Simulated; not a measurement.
Structure: RhCl3 (C2/m) from a database structure, at its r2SCAN+rVV10 minimum. It is monoclinic, C2/m (No. 12); conventional cell a = 5.962 Å, b = 10.329 Å, c = 5.976 Å, β = 108.3°, 21.84 Å³ an atom. Rh has 6 Cl at 2.34–2.35 Å; Cl has 2 Rh at 2.34 Å; Cl has 2 Rh at 2.35 Å.

```cif
data_structure
_symmetry_space_group_name_H-M 'C2/m'
_symmetry_Int_Tables_number 12
_cell_length_a 5.9619
_cell_length_b 10.3295
_cell_length_c 5.9763
_cell_angle_alpha 90.000
_cell_angle_beta 108.310
_cell_angle_gamma 90.000
_cell_volume 349.40
loop_
_atom_site_label
_atom_site_type_symbol
_atom_site_symmetry_multiplicity
_atom_site_Wyckoff_symbol
_atom_site_fract_x
_atom_site_fract_y
_atom_site_fract_z
_atom_site_occupancy
Rh1 Rh 4 g 0.50000 0.33341 0.00000 1
Cl1 Cl 8 j 0.24697 0.32551 0.23100 1
Cl2 Cl 4 i 0.77662 0.00000 0.76714 1
```

The questions ask for values computed with a PAW code on this geometry. No magnetic order and no zero-point or thermal motion.

Given (6×6×4 mesh): The r2SCAN gap is indirect, 1.80 eV (Y to k = (0.427, 0.427, -0.370)), below the direct gap of 1.87 eV at Y.

Q: What does PBE+SOC give for the gap (6×6×4 mesh)?

A: The PBE+SOC gap is indirect, 1.44 eV (Y to k = (0.427, 0.427, -0.370)), below the direct gap of 1.52 eV at Y. The gap differs by -0.36 eV from r2SCAN's.

Q: What does HSE06 give for the gap (4×4×4 mesh)?

A: With HSE06 the valence top lies at Y and the conduction bottom at k = (0.427, 0.427, -0.370), 3.08 eV higher; the smallest vertical gap, at Y, is 3.13 eV. The gap differs by +1.28 eV from r2SCAN's.

Q: How does the gap change from r2SCAN to PBE0 (4×4×4)?

A: PBE0 gives an indirect gap of 3.84 eV, from Y to k = (0.427, 0.427, -0.370); the least direct gap is 3.89 eV at Y. The gap differs by +2.04 eV from r2SCAN's.

Q: How strongly does the crystal screen a field with clamped ions (r2SCAN)?

A: ε∞: a tensor with principal values 3.78, 5.72, 5.72. Born charges, averaged over directions: Rh +1.72, Cl -0.59 to -0.56 e.

Only the levels marked +SOC include spin-orbit coupling.

Where an edge lies off the special points, it is a point of the mesh or the k point where a search put PBE's edge or least direct gap, reused for the other functionals, whose own edges may lie a little apart.

Coordinates of k points refer to the reciprocal vectors of the primitive cell of the runs.

The meshes of the hybrids are coarse, so their gaps aren't converged to the digits shown.

PBE's own run along the path (1.46 eV) came before the search for the edges and missed one, so it isn't listed.

Cost: 8 timed runs behind this (inputs of 8 atoms) took 11 s to 4.3 min of wall time each (median 67 s), on 4 threads of Intel Xeon Platinum 8375C (Ice Lake). For example: PBE band structure, 11 s; r2SCAN single point, 16 s; r2SCAN+rVV10 relaxation, 76 s; PBE0 single point, 4 min; HSE06 single point, 4.1 min. Launch command: `dft run input.yaml --threads 4 --pin off --max-ram 5529MiB --backend cpu --events-out ev --progress --plain --runs-dir out`. The times give a sense of scale, and aren't a controlled comparison. The hosts were shared, so the times are rough. The program was a development build.
